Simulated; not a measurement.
ScS:

```
Sc S
1.0
     0.00000    2.58300    2.58300
     2.58300    0.00000    2.58300
     2.58300    2.58300    0.00000
Sc S
1 1
Cartesian
  2.5830 2.5830 2.5830
  0.0000 0.0000 0.0000
```

Base run:

```yaml
Program: an electronic-structure code
Functional: PBEsol
Potentials_or_basis: all-electron LAPW, scalar-relativistic
Cutoff: 221 eV (chosen from the basis error)
Basis_error_allowed: 0.001 eV/atom
k_mesh: 9 × 9 × 9
Occupations: fermi-dirac, width 0.05 eV
Spin: no spin polarisation
```

Its results: pressure -1.2 GPa.

Task: After a change of settings the same cell gave: pressure -4.3 GPa. Which change was it?
A. occupations from fermi-dirac, width 0.05 eV to gaussian, width 0.05 eV
B. functional from PBEsol to PBE; occupations from fermi-dirac, width 0.05 eV to gaussian, width 0.022 eV
C. functional from PBEsol to LDA

Result: C.

LDA binds more tightly than PBEsol, so the same cell stands under less pressure.

Cost: 8 timed runs behind this (inputs of 2 atoms) needed 4.8 to 11 s of wall time each (median 5.5 s), on one thread of Arm Neoverse V1. Among them: PBEsol single point, 4.8 s; PBEsol band structure, 11 s. This isn't a like-for-like benchmark. The hosts were shared, and the program was a development build.
